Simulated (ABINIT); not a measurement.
Crystal: SnS.

```xyz
4
Lattice="2.0740 -5.7400 0.0000 2.0740 5.7400 0.0000 0.0000 0.0000 4.1770" Properties=species:S:1:pos:R:3 pbc="T T T"
Sn    2.0740    4.3624    3.1327
Sn    2.0740   -4.3624    1.0442
S     2.0740    1.7335    3.1327
S     2.0740   -1.7335    1.0442
```

Measurements of this composition are mostly on another form, of space group No. 62.

Base run:

| Property | Result |
| --- | --- |
| Program | ABINIT 10.8.3 (patched build) |
| Functional | PBE |
| Potentials or basis | JTH PAW PBE v2.0 |
| Cutoff | 544 eV |
| k mesh | 6 × 6 × 6 |
| Occupations | fermi-dirac, width 0.05 eV |
| Spin | no spin polarisation |

Its results: band gap on the k mesh 0.66 eV, indirect (least direct gap 0.70 eV); largest force 0.416 eV/Å.

Problem. The run is repeated on the same cell with these changes: k mesh from 6 × 6 × 6 to 3 × 3 × 3. What comes out?

Solution. Band gap on the k mesh 1.11 eV, direct; largest force 0.448 eV/Å.

Caveats: some runs use coarse meshes; spin-orbit coupling is left out, which moves the levels of the heavy elements; the cell was measured hot, at 905 K; an odd mesh through Γ misses points on the zone boundary, where band edges often lie (some runs).

Cost: of two timed runs behind this (PBE single point; inputs of 4 atoms), the shorter took 28 s of wall time and the longer 2.5 min, on one thread of Arm Neoverse V1. Launch command: `abinit run.abi > log 2>&1`. The hosts were shared, so the times are rough.
